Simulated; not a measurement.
SnAu (Yuanjiangite):

```xyz
4
Lattice="4.3140 0.0000 0.0000 -2.1570 3.7360 0.0000 0.0000 0.0000 5.5120" Properties=species:S:1:pos:R:3 pbc="T T T"
Au    0.0000    0.0000    2.7560
Au    0.0000    0.0000    0.0000
Sn    2.1570    1.2453    4.1340
Sn    0.0000    2.4907    1.3780
```

Base run:

- Program: an electronic-structure code
- Functional: PBEsol
- Potentials or basis: built-in PAW
- Cutoff: 420 eV (not typed: the program's choice for these potentials)
- k mesh: 7 × 7 × 5
- Occupations: fermi-dirac, width 0.05 eV
- Spin: no spin polarisation

Its results: band gap on the k mesh none (metal or under the smearing width); pressure 1.5 GPa.

The run is repeated on the same cell with these changes: spin from no spin polarisation to spin-orbit coupling, no magnetisation; potential files from those of the base run to others of the same set. What comes out?

Band gap on the k mesh none (metal or under the smearing width); pressure 0.7 GPa.

Caveats: the PAW data sets come from PBE, with cores solved anew for the run's functional, which leaves a small shift of forces and pressure; spin-orbit coupling is left out, which moves the levels of the heavy elements (some runs).

Wall time of the runs with 4 atoms in the input: PBEsol band structure, 18 s; PBEsol band structure with spin-orbit coupling, 1.7 min. They ran on 2 threads of Intel Xeon at 2.5 GHz (Skylake/Cascade Lake). The times give a sense of scale, and aren't a controlled comparison. The hosts were shared, and the program was a development build.
